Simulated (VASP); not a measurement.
SrAlSi: relaxation of cell and atoms with LDA

The system is SrAlSi.

```xyz
3
Lattice="4.2077 0.0000 0.0000 -2.1039 3.6440 0.0000 0.0000 0.0000 4.5827" Properties=species:S:1:pos:R:3 pbc="T T T"
Sr    0.0000    0.0000    0.0000
Al    2.1039    1.2147    2.2914
Si    0.0000    2.4293    2.2914
```

Measurements of this composition are mostly on another form, of space group No. 191.

| Quantity | Value |
| --- | --- |
| Program | VASP 6.6.1 |
| Task | relaxation of cell and atoms |
| Functional | LDA |
| Potentials or basis | VASP PAW LDA potentials, release 64 (Sr_sv, Al, Si) |
| Cutoff | 600 eV |
| k mesh | 12 × 12 × 8 |
| Occupations | methfessel-paxton, width 0.1 eV |
| Spin | no spin polarisation |
| Further INCAR settings | ALGO = Normal; EDIFF = 1e-07; IBRION = 2; EDIFFG = -0.005; NSW = 90; ISIF = 3 |

```json
{
  "Relaxed volume": "23.44 Å³/atom",
  "Relaxed cell": "a = 4.209 Å, b = 4.209 Å, c = 4.583 Å, α = 90.00°, β = 90.00°, γ = 120.00°",
  "Space group after relaxing (to 0.05 Å)": "P-6m2 (No. 187)",
  "Energy gained by relaxing": "0.0 meV/atom",
  "Ionic steps": "2",
  "Pressure after relaxing": "0.0 GPa",
  "Band gap on the k mesh": "none (metal or under the smearing width)"
}
```

Final structure:
```
Sr Al Si
1.0
     4.20899    0.00000    0.00000
    -2.10450    3.64509    0.00000
     0.00000    0.00000    4.58286
Sr Al Si
1 1 1
Direct
  0.00000 0.00000 0.00000
  0.66667 0.33333 0.50000
  0.33333 0.66667 0.50000
```

Levels at points of the mesh, in eV from the Fermi level:
| k point | band 7 | band 8 | band 9 | band 10 | band 11 | band 12 |
| --- | --- | --- | --- | --- | --- | --- |
| (0.00, 0.00, 0.00) | -1.40 | -1.40 | -0.31 | 0.92 | 2.48 | 2.48 |
| (0.50, 0.00, 0.00) | -2.13 | -1.40 | -0.71 | 1.65 | 3.02 | 3.04 |
| (0.00, 0.00, 0.50) | -0.97 | -0.97 | 1.14 | 1.14 | 1.63 | 2.48 |
| (0.50, 0.00, 0.50) | -2.55 | -1.89 | -1.20 | 0.94 | 3.94 | 5.11 |

Wall time 100 s on 1 thread of Intel(R) Xeon(R) Platinum 8259CL CPU @ 2.50GHz (Skylake/Cascade Lake), with other jobs on the host, peak memory 0.27 GiB.
